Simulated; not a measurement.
# LaSF: the cell at several levels of theory

One table from this session's results is given with a row withheld; the runs are named, their logs left out.

Program: an electronic-structure code. PAW datasets, plane waves, zero pressure. Computed at 0 K without zero-point motion; spin polarisation is off.

**The cell**

The symmetry is P4/nmm (No. 129, tetragonal); conventional cell a = 4.044 Å, c = 7.004 Å, 19.09 Å³ an atom. La has 4 F at 2.59 Å and 5 S at 2.94–2.98 Å; S has 5 La at 2.94–2.98 Å and 4 F at 3.18 Å; F has 4 La at 2.59 Å and 4 F at 2.86 Å and 4 S at 3.18 Å.

The structure in full:

```cif
data_structure
_symmetry_space_group_name_H-M 'P 1'
_symmetry_Int_Tables_number 1
_cell_length_a 4.0438
_cell_length_b 4.0438
_cell_length_c 7.0041
_cell_angle_alpha 90.000
_cell_angle_beta 90.000
_cell_angle_gamma 90.000
_cell_volume 114.53
loop_
_atom_site_label
_atom_site_type_symbol
_atom_site_fract_x
_atom_site_fract_y
_atom_site_fract_z
_atom_site_occupancy
La1 La 0.50000 0.00000 0.23005 1
La2 La 0.00000 0.50000 0.76995 1
S1 S 0.50000 0.00000 0.65040 1
S2 S 0.00000 0.50000 0.34960 1
F1 F 0.00000 0.00000 0.00000 1
F2 F 0.50000 0.50000 0.00000 1
```

Set-up of the first run:

input.yaml

```yaml
crystal:
  lattice:
    - [4.0438, 0.0, 0.0]
    - [0.0, 4.0438, 0.0]
    - [0.0, 0.0, 7.0041]
  atoms:
    - { symbol: La, position: [0.5, 0.0, 0.23005] }
    - { symbol: La, position: [0.0, 0.5, 0.76995] }
    - { symbol: S, position: [0.5, 0.0, 0.6504] }
    - { symbol: S, position: [0.0, 0.5, 0.3496] }
    - { symbol: F, position: [0.0, 0.0, 0.0] }
    - { symbol: F, position: [0.5, 0.5, 0.0] }
kpoints:
  mp_grid: { grid: [6, 6, 4] }
hamiltonian:
  xc: pbe
scf:
  occupations: { method: fermi_dirac, width: 0.02 }
relax:
  f_tol: 0.005
  cell: {}
output:
  write_density: true
  write_potential: true
  elf: true
  volumetric_format: npy
```

On the command line:

```console
$ dft run input.yaml --threads 2 --pin off --max-ram 20275MiB --backend cpu --events-out ev --progress --plain --runs-dir out
```

Steps of the session up to this table: Relaxation with PBE; Relaxation with r2SCAN; Relaxing with PBEsol; LDA: cell and atoms.

One of the session's tables, all rows but one given; the rest of the session is left out.

It belongs to the step «The cells side by side». 

```
 level  a (Å)  c (Å)  volume (Å³/atom)
   PBE  4.056  7.025            19.265
r2SCAN      ?      ?                 ?
PBEsol  4.004  6.902            18.442
   LDA  3.975  6.812            17.942
```

**Question.** Estimate the row for r2SCAN.

**Answer.** a (Å): 4.054; c (Å): 6.972; volume (Å³/atom): 19.098. In the column «a (Å)» it lies between PBEsol (4.004) and PBE (4.056).

What this shows: From the start to the first minimum the volume moved by +0.9 %. LDA gives the smallest cell and PBE the largest; they differ by 7.4 % in volume, a mean of 2.4 % in length.

Wall-clock times with 6 atoms in the input: PBE relaxation, 16 s; PBEsol relaxation, 23 s; LDA relaxation, 24 s; r2SCAN relaxation, 37 s. They ran on 2 threads of AMD EPYC 7R13 (Zen 3). The times give a sense of scale, and aren't a controlled comparison. The hosts were shared with other jobs. The program was a development build.
